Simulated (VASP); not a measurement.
Runs of VASP 6.6.1 on SnS. It takes space group Fm-3m (No. 225, cubic). The conventional cell has a = 5.739 Å, b = 5.739 Å, c = 5.739 Å, α = 90.00°, β = 90.00°, γ = 90.00°. Sn (site symmetry m-3m) has 6 S at 2.87 Å as nearest neighbours. Around S (site symmetry m-3m) lie 6 Sn at 2.87 Å. Measurements of this composition are mostly on another form, of space group No. 62.

```csv
level,potentials or basis,cell,k mesh,smearing,gap on the mesh (eV),pressure (GPa)
LDA,"VASP PAW LDA potentials, release 64 (Sn_d, S)","functional LDA, strained and moved within the space group",8 × 8 × 8,gaussian 0.02 eV,(b),-2.8
PBEsol,"VASP PAW PBE potentials, release 64 (Sn_d, S)","Fm-3m, 23.63 Å³/atom",8 × 8 × 8,gaussian 0.02 eV,0.70,0.0
PBEsol,"VASP PAW PBE potentials, release 64 (Sn_d, Se)","S replaced by Se, lengths x 1.037, strained and moved within the space group",6 × 6 × 6,gaussian 0.1 eV,0.99,1.9
PBEsol,"VASP PAW PBE potentials, release 64 (Sn_d, S)","Fm-3m, 24.39 Å³/atom",6 × 6 × 6,gaussian 0.1 eV,0.71,(a)
```

Alike in all rows: task single point; no spin polarisation; cutoff (eV) 520.

Problem. Estimate the missing entries.

Solution. (a) -2.2; (b) 0.67.

Caveats: spin-orbit coupling is left out, which moves the levels of the heavy elements; the PAW data sets were made with another functional, which shifts forces and pressure a little (some runs).

A k mesh can miss the band edges, and the runs leave out spin-orbit coupling on Sn.

Wall-clock times with 2 atoms in the input: LDA single point, 9.7 s; PBEsol single point (3 runs), 6.8 to 32 s each. They ran on one MPI rank of AMD EPYC 7R13 (Zen 3) or Intel Xeon 6975P-C (Granite Rapids). Launch command: `mpirun -np 1 vasp_std > vasp.out`. This isn't a like-for-like benchmark. The hosts were shared with other jobs, which can slow a run.
